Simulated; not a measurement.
**Choice of functional: ScCu**

```
Sc Cu
1.0
     3.24087    0.00000    0.00000
     0.00000    3.24087    0.00000
     0.00000    0.00000    3.24087
Sc Cu
1 1
Direct
  0.50000 0.50000 0.50000
  0.00000 0.00000 0.00000
```

Atom numbers follow the list: Sc1, Cu2.

The conventional cell has a = 3.241 Å, b = 3.241 Å, c = 3.241 Å, α = 90.00°, β = 90.00°, γ = 90.00°. Sc (atom 1) has 8 Cu at 2.81 Å as nearest neighbours. Around Cu (atom 2) lie 8 Sc at 2.81 Å.

The cell is the one relaxed in the Materials Project (mp-1169), not relaxed further here; entries there can be hypothetical.

One fixed cell is solved with several functionals by full-potential LAPW, scalar-relativistically. A positive pressure means that the functional wants a larger cell.

Settings: a Γ-centred 13×13×13 k mesh, Fermi–Dirac smearing of 0.05 eV, basis error target 1 meV/atom, no spin polarisation.

```tsv
setting	P (GPa)	lowest level at Γ above −25 eV, from the valence-band top or, without a gap, the Fermi level (eV)
r²SCAN	-0.29	-7.54
LDA	-6.46	-7.11
PBEsol	-2.66	-7.14
PBE	1.56	-7.13
```

Timing: 4 timed runs behind this (inputs of 2 atoms) needed 15 to 28 s of wall time each, on one thread (processor not recorded). The program was a development build.
